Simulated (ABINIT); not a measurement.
Write the native input for ABINIT 10.8.3 (patched build) that does the following.

```yaml
Task: band structure
Functional: revPBE
Potentials_or_basis: JTH PAW PBE v2.0
Cutoff: 544 eV
k_mesh: 8 × 8 × 8
Occupations: fermi-dirac, width 0.05 eV
Spin: no spin polarisation
Fine-grid_cutoff: 1088.46 eV
Exchange_and_correlation_inside_the_PAW_spheres: full angular mesh (pawxcdev 0, this build's default; the released program takes 1)
```

Crystal: PIr2.

```xyz
3
Lattice="0.0000 2.7675 2.7675 2.7675 0.0000 2.7675 2.7675 2.7675 0.0000" Properties=species:S:1:pos:R:3 pbc="T T T"
Ir    4.1513    4.1513    4.1513
Ir    1.3838    1.3838    1.3838
P     0.0000    0.0000    0.0000
```

These files were run (other wordings do the same):

run.abi

```
# Datasets: ground state, then fixed potential
ndtset 2

# Pseudopotentials
pp_dirpath "./"
pseudos "Ir.GGA_PBE-JTH.xml, P.GGA_PBE-JTH.xml"

# Structure
acell 3*1.0 Angstrom
rprim
     0.0000000000     2.7675000000     2.7675000000
     2.7675000000     0.0000000000     2.7675000000
     2.7675000000     2.7675000000     0.0000000000
ntypat 2
znucl 77 15
natom 3
typat 1 1 2
xred
     0.7500000000     0.7500000000     0.7500000000
     0.2500000000     0.2500000000     0.2500000000
     0.0000000000     0.0000000000     0.0000000000

# Plane-wave basis
ecut 544.227725 eV
pawecutdg 40.0

# Exchange and correlation
ixc 14

# Bands and occupations
occopt 3
tsmear 0.05 eV

# SCF cycle
nstep 100

# Output
iomode 3
prtwf 0
prteig 0
prtebands 0
prtden1 1

# Dataset 1
kptopt1 1
ngkpt1 8 8 8
nshiftk1 1
shiftk1 0.0 0.0 0.0
nband1 22
tolvrs1 1.0e-9

# Dataset 2: bands along G-X-W-K-G-L-U-W-L-K
iscf2 -2
getden2 1
nband2 26
nbdbuf2 2
tolwfr2 1.0e-12
kptopt2 -9
ndivsm2 5
prteig2 1
prtvol2 -3
kptbounds2
     0.0000000000     0.0000000000     0.0000000000
     0.5000000000     0.0000000000     0.5000000000
     0.5000000000     0.2500000000     0.7500000000
     0.3750000000     0.3750000000     0.7500000000
     0.0000000000     0.0000000000     0.0000000000
     0.5000000000     0.5000000000     0.5000000000
     0.6250000000     0.2500000000     0.6250000000
     0.5000000000     0.2500000000     0.7500000000
     0.5000000000     0.5000000000     0.5000000000
     0.3750000000     0.3750000000     0.7500000000
```

Potentials or basis: JTH PAW PBE v2.0.

Run with:

```bash
$ abinit run.abi > log 2>&1
```

Results of the run:

The pressure is 10.5 GPa. The band gap on the k mesh is none (metal or under the smearing width) and the valence electrons inside the program's atomic spheres are Ir 13.76; P 1.53.

Caveat: the PAW data sets were made with another functional, which shifts forces and pressure a little; spin-orbit coupling is left out, which moves the levels of the heavy elements.

Run time: 110 s on 1 thread of Arm Neoverse V1, with other jobs on the host, peak memory 0.15 GiB.
